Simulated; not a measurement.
The system is Te3As2 (Kalgoorlieite).

```
CELL_PARAMETERS angstrom
7.17865 -2.00995 0.00000
7.17865 2.00995 0.00000
-0.88117 0.00000 9.85970
ATOMIC_POSITIONS crystal
Te 0.62560 0.62560 0.96450
Te 0.37440 0.37440 0.03550
Te 0.22230 0.22230 0.66100
Te 0.77770 0.77770 0.33900
Te 0.97110 0.97110 0.71320
Te 0.02890 0.02890 0.28680
As 0.38670 0.38670 0.55940
As 0.61330 0.61330 0.44060
As 0.79740 0.79740 0.85920
As 0.20260 0.20260 0.14080
```

```yaml
Program: an electronic-structure code
Task: single point
Functional: PBEsol
Potentials_or_basis: built-in PAW
Cutoff: "420 eV (not typed: the program's choice for these potentials)"
k_mesh: 7 × 7 × 3
Occupations: fermi-dirac, width 0.05 eV
Spin: no spin polarisation
```

On this cell: pressure -0.8 GPa; largest force 0.158 eV/Å; band gap on the k mesh 0.43 eV, indirect (least direct gap 0.44 eV).

The same run follows on a disturbed copy (atoms moved at random, drawn with an rms of 0.05 Å):

```
Te As
1.0
     7.17865   -2.00995    0.00000
     7.17865    2.00995    0.00000
    -0.88117    0.00000    9.85970
Te As
6 4
Direct
  0.61657 0.63059 0.96362
  0.37391 0.36895 0.03337
  0.22778 0.21483 0.65736
  0.77830 0.78217 0.33752
  0.97424 0.96806 0.71534
  0.03244 0.02585 0.28684
  0.38903 0.37780 0.56080
  0.60755 0.61811 0.43896
  0.80269 0.79014 0.85413
  0.19763 0.20577 0.13808
```

Problem. What changes?

Solution. The energy moves by +2.4 meV/atom; pressure -0.7 GPa; largest force 0.513 eV/Å; band gap on the k mesh 0.42 eV, indirect (least direct gap 0.44 eV).

Forces in eV/Å, atoms in the order of the input:
```
Te   0.120 -0.089 -0.028
Te   0.077 -0.024 -0.095
Te  -0.354  0.051  0.211
Te  -0.115  0.005 -0.019
Te  -0.216 -0.016  0.027
Te  -0.009  0.114 -0.129
As   0.409  0.020 -0.310
As   0.189 -0.116  0.109
As  -0.037  0.057  0.084
As  -0.063 -0.002  0.149
```

Stress tensor (GPa, compression positive):
```
-0.59 -0.02 -0.48
-0.02 -0.72 -0.09
-0.48 -0.09 -0.81
```

Caveats: odd divisions of the mesh miss points on the zone boundary, where band edges often lie, so the gap on the mesh can be too wide; spin-orbit coupling is left out, which moves the levels of the heavy elements; the PAW data sets come from PBE, with cores solved anew for the run's functional, which leaves a small shift of forces and pressure.

A k mesh can miss the band edges.

Timing: of two timed runs behind this (PBEsol single point; inputs of 10 atoms), the shorter took 20 s of wall time and the longer 68 s, on 4 threads of Arm Neoverse V2. Launch command: `dft run input.yaml --threads 4 --pin off --max-ram 11264MiB --backend cpu --events-out ev --progress --plain --runs-dir out`. The hosts were shared with other jobs. The program was a development build.
